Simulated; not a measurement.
Nb: the effect of functional

The system is Nb.

```
Nb
1.0
     0.00000    2.14283    2.14283
     2.14283    0.00000    2.14283
     2.14283    2.14283    0.00000
Nb
1
Direct
  0.00000 0.00000 0.00000
```

This isn't the form of Nb at room conditions, which is bcc.

The cell isn't the ideal one: volume scaled by 1.04.

Alike in all runs:

| Item | Value |
| --- | --- |
| Program | unnamed code |
| Task | single point |
| Potentials or basis | all-electron LAPW, scalar-relativistic |
| Basis error allowed | 0.001 eV/atom |
| k mesh | 11 × 11 × 11 |
| Occupations | fermi-dirac, width 0.05 eV |
| Spin | no spin polarisation |

```tsv
functional	cutoff	pressure (GPa)
LDA	194 eV (chosen from the basis error)	-16.1
PBEsol	195 eV (chosen from the basis error)	-12.7
r2SCAN	195 eV (chosen from the basis error)	?
```

Task: What does the run with functional r2SCAN give?

Result: Pressure -8.1 GPa.

Runs at the PBE level aren't shown here.

Wall time of the runs: LDA single point, 3.9 s; PBEsol single point, 4 s; r2SCAN single point, 5.2 s. They ran on one thread of Arm Neoverse V1. The times give a sense of scale, and aren't a controlled comparison. The hosts were shared, and the program was a development build.
